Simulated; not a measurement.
# TiNi: energy and pressure over a range of volumes, part 2 of 2

Aim: scale the cell of TiNi up and down at fixed shape and fractional positions, and get the equilibrium volume and bulk modulus with LAPW, PAW and all-electron datasets made for the crystal.

DFT PBE; a database cell (COD). «Crystal datasets» are all-electron PAW datasets made for this crystal.

### 9 Volume × 1.04, LAPW

The input, input.yaml:

```yaml
crystal:
  lattice:
    - [3.0546756025, 0.0, 0.0]
    - [0.0, 3.0546756025, 0.0]
    - [0.0, 0.0, 3.0546756025]
  atoms:
    - { symbol: Ti, position: [0.5, 0.5, 0.5] }
    - { symbol: Ni, position: [0.0, 0.0, 0.0], spin: 1.5 }
magnetization:
  spin_polarized: true
kpoints:
  mp_grid: { grid: [12, 12, 12] }
scf:
  occupations: { method: fermi_dirac, width: 0.05 }
hamiltonian:
  xc: pbe
  pseudopotentials: { kind: all_electron, lapw: { basis_error: 0.001 } }
output:
  forces: true
  stress: true
  eigenvalues: true
```

Log, shortened:

```text
LAPW: plane waves up to 8.360 Å⁻¹, error target 1.0e-3 eV per atom; small_component_spin mean_spin; Ti in spheres of 1.318 Å, 12 of its electrons in bands, Dirac shells []; Ni in spheres of 1.327 Å, 18 of its electrons in bands, Dirac shells []
[...]
Pseudopotentials: kind: all_electron
Pseudopotential: Ti, LAPW, valence charge 12, Koelling and Harmon's equation, gaussian nucleus
Pseudopotential: Ni, LAPW, valence charge 18, Koelling and Harmon's equation, gaussian nucleus
Functional definition: PBE
[...]
Crystal: 2 atoms, lattice volume = 28.503 Å³
Basis set: ecut = 266.29970760032006 eV, 257 PW (Γ), exchange–correlation at level 2
Bands: 20, of which v1, the nominal top of the filled ones, is band 15 counted from 1 (14 counted from 0)
Symmetry: 48 space group operations
Space group: Pm-3m (ITA 221), of the structure as read, at distance tolerance 3.1e-5 Å
Magnetic group: BNS 221.92 (UNI 1594), of the structure as read, at distance tolerance 3.1e-5 Å
k-points: 84 of 1728
[...]
WARN: the starting moments were not kept: the SCF closed with an absolute magnetisation of 5.6e-6 μB, where they sum to 1.5 μB in size (1 site). That is at most 0.1 of that sum. Measured as dr2_m measures the in/out step, that magnetisation stands 2.6e-12 eV from none, at or under the [...]
SCF converged after 15 iterations
Magnetization: -0.0000 μB (15.0000 up, 15.0000 down)
Absolute magnetization: 0.0000 μB (∫|ρ↑−ρ↓|)
Spin contamination: 0.0000 ħ² per cell (⟨S²⟩ above its minimum at these occupations)
Per-site moments (μB) at R_I (Å): [(-2.476740544210543e-6, 1.3181588131855095), (-2.0133754503603996e-6, 1.327267819480098)]
Free energy (F): -64616.894540 eV
[...]
E sigma→0 (E₀):  -64616.880361 eV
Entropy (-TS):   -0.028358 eV (-14.179 meV/atom)
Fermi energy:    15.532715 eV
[...]
--- Forces (eV/Å), atoms counted from 1 ---
  atom   1  Ti    -0.00000000    -0.00000000     0.00000000
  atom   2  Ni    -0.00000000     0.00000000     0.00000000
[...]
--- Stress (GPa, compression-positive) ---
       -6.334955       0.000000       0.000000
        0.000000      -6.334955       0.000000
        0.000000       0.000000      -6.334955
  P = ⅓ Tr σ = -6.3350 GPa (-63.350 kbar)
--- Band table (eV; the first three rows and the last of 168) ---
[... band rows left out ...]
[...]
```

It took 30 s on 1 thread, shared host.

This run gives: pressure -6.33 GPa; no gap; the start moments died away.

### 10 Volume × 1.04, PAW

input.yaml, as its differences from that of step 9:

```diff
@@ -16,3 +16,3 @@
   xc: pbe
-  pseudopotentials: { kind: all_electron, lapw: { basis_error: 0.001 } }
+  pseudopotentials: { kind: paw }
 output:
@@ -21 +21,2 @@
   eigenvalues: true
+  efg: { contact_densities: true }
```

Log, shortened:

```text
[...]
Pseudopotentials: kind: paw
Pseudopotential: Ti, paw, valence charge 12, recommended cutoff 420 eV (normal)
Pseudopotential: Ni, paw, valence charge 18, recommended cutoff 420 eV (normal)
Functional definition: PBE
[...]
Crystal: 2 atoms, lattice volume = 28.503 Å³
Basis set: ecut = 420 eV, 587 PW (Γ), exchange–correlation on 48×48×48 points (8 copies of the dense FFT grid, shifted against one another)
Bands: 20, of which v1, the nominal top of the filled ones, is band 15 counted from 1 (14 counted from 0)
Symmetry: 48 space group operations
Space group: Pm-3m (ITA 221), of the structure as read, at distance tolerance 3.1e-5 Å
Magnetic group: BNS 221.92 (UNI 1594), of the structure as read, at distance tolerance 3.1e-5 Å
k-points: 84 of 1728
[...]
Starting moments: Σ|m| = 1.5 μB on 1 of 2 sites
[...]
WARN: the starting moments were not kept: the SCF closed with an absolute magnetisation of 3.6e-6 μB, where they sum to 1.5 μB in size (1 site). That is at most 0.1 of that sum. Measured as dr2_m measures the in/out step, that magnetisation stands 5.0e-12 eV from none, at or under the [...]
Free energy (F): -8340.092214 eV
[...]
E sigma→0 (E₀):  -8340.078033 eV
Entropy (-TS):   -0.028361 eV (-14.180 meV/atom)
Fermi energy:    15.234543 eV
[...]
--- Forces (eV/Å), atoms counted from 1 ---
  atom   1  Ti     0.00000000    -0.00000000     0.00000000
  atom   2  Ni    -0.00000000    -0.00000000    -0.00000000
[...]
--- Stress (GPa, compression-positive) ---
       -6.285752       0.000000       0.000000
        0.000000      -6.285752       0.000000
        0.000000       0.000000      -6.285752
  P = ⅓ Tr σ = -6.2858 GPa (-62.858 kbar)
--- PAW observables at the nuclei: V_zz in 10²¹ V/m², potentials from the cell's mean, atoms counted from 1 ---
  atom   1  Ti V_zz =    -0.000000   η = 0.0000   by run symmetry: forbidden
            electrostatic potential = -2532.447004 V   contact ρ = 56789.906286 e/Å³   contact ρ_s (e/Å³): all electrons -0.000003, valence +0.000002
  atom   2  Ni V_zz =    +0.000000   η = 0.0000   by run symmetry: forbidden
            electrostatic potential = -3572.973279 V   contact ρ = 130415.831146 e/Å³   contact ρ_s (e/Å³): all electrons -0.000003, valence -0.000001
--- Band table (eV; the first three rows and the last of 168) ---
[... band rows left out ...]
[...]
```

It took 7.7 s on 1 thread, shared host.

In short: pressure -6.29 GPa; no gap; the start moments died away.

### 11 Volume × 1.04, crystal datasets

input.yaml, as its differences from that of step 10:

```diff
@@ -16,3 +16,3 @@
   xc: pbe
-  pseudopotentials: { kind: paw }
+  pseudopotentials: { kind: all_electron, datasets: crystal }
 output:
```

Log, shortened:

```text
[...]
band count auto-derived: 21 (N_el = 30.0; filled up to band 15; 20 by the electrons, moments and atoms)
[...]
Pseudopotentials: kind: all_electron
Pseudopotential: Ti, paw, valence charge 12, recommended cutoff 260 eV (normal), Koelling and Harmon's equation, gaussian nucleus
Pseudopotential: Ni, paw, valence charge 18, recommended cutoff 260 eV (normal), Koelling and Harmon's equation, gaussian nucleus
Functional definition: PBE
[...]
a search for the magnetic state begins, with frozen cores and fixed partial waves. It gives no result and prints no iterations
the search for the magnetic state of this step took 41 SCF iterations with frozen cores. It stayed in its first state, in which the spheres begin
Crystal: 2 atoms, lattice volume = 28.503 Å³
Basis set: ecut = 260 eV, 257 PW (Γ), exchange–correlation on 36×36×36 points (8 copies of the dense FFT grid, shifted against one another)
Bands: 21, of which v1, the nominal top of the filled ones, is band 15 counted from 1 (14 counted from 0)
[...]
WARN: the starting moments were not kept: the SCF closed with an absolute magnetisation of 1.5e-5 μB, where they sum to 1.5 μB in size (1 site). That is at most 0.1 of that sum. Measured as dr2_m measures the in/out step, that magnetisation stands 7.1e-11 eV from none, at or under the [...]
  atom   1  Ti     0.00000000    -0.00000000     0.00000000
  atom   2  Ni    -0.00000000    -0.00000000     0.00000000
[...]
--- Stress (GPa, compression-positive) ---
       -6.333873       0.000000       0.000000
        0.000000      -6.333873       0.000000
        0.000000       0.000000      -6.333873
  P = ⅓ Tr σ = -6.3339 GPa (-63.339 kbar)
--- PAW observables at the nuclei: V_zz in 10²¹ V/m², potentials from the cell's mean, atoms counted from 1 ---
  atom   1  Ti V_zz =    +0.000000   η = 0.0000   by run symmetry: forbidden
            electrostatic potential = -2532.338842 V   contact ρ = 56837.316829 e/Å³   contact ρ_s (e/Å³): all electrons +0.000001, valence +0.000015
  atom   2  Ni V_zz =    +0.000000   η = 0.0000   by run symmetry: forbidden
            electrostatic potential = -3573.025739 V   contact ρ = 130487.198630 e/Å³   contact ρ_s (e/Å³): all electrons +0.000002, valence +0.000020
--- Band table (eV; the first three rows and the last of 168) ---
  k-point 0 ↑: bands = ["-87.8803", "-48.2643", "-48.2643", "-48.2643", "-41.7297", "-17.8540", "-17.8540", "-17.8540", "7.9662", "11.9597", "11.9597", "13.6910", "13.6910", "13.6910", "15.9503", "15.9503", "17.9075", "17.9075", "17.9075"]
[...]
```

It took 31 s on 1 thread, shared host.

Read from it: pressure -6.33 GPa; no gap; the start moments died away.

### 12 Fits

The rows at scale 1 come from earlier runs of the unscaled cell with the same settings.

| method | volume (Å³/atom) | F above the lowest (meV/atom) | pressure (GPa) |
| --- | --- | --- | --- |
| LAPW | 13.155 | 9.0 | 6.24 |
| LAPW | 13.429 | 1.5 | 2.58 |
| LAPW | 13.704 | 0.0 | -0.71 |
| LAPW | 13.978 | 3.8 | -3.67 |
| LAPW | 14.252 | 12.4 | -6.33 |
| PAW | 13.155 | 9.2 | 6.30 |
| PAW | 13.429 | 1.7 | 2.64 |
| PAW | 13.704 | 0.0 | -0.65 |
| PAW | 13.978 | 3.7 | -3.62 |
| PAW | 14.252 | 12.2 | -6.29 |
| crystal datasets | 13.155 | – | 6.24 |
| crystal datasets | 13.704 | – | -0.71 |
| crystal datasets | 14.252 | – | -6.33 |

### 13 What came out

The summary covers parts 1 to 2.

```
                      quantity           value
     equilibrium volume (LAPW)  13.642 Å³/atom
           bulk modulus (LAPW)         159 GPa
its pressure derivative (LAPW)             4.2
      equilibrium volume (PAW)  13.647 Å³/atom
            bulk modulus (PAW)         159 GPa
 its pressure derivative (PAW)             4.2
```

A third-order Birch-Murnaghan fit to the LAPW pressures puts zero pressure at 13.64 Å³/atom, -0.4 % from the given cell, with a bulk modulus of 159 GPa. PAW's volume lies +0.04 % and its modulus less than 0.1 % from LAPW's. No thermal or zero-point expansion is included.
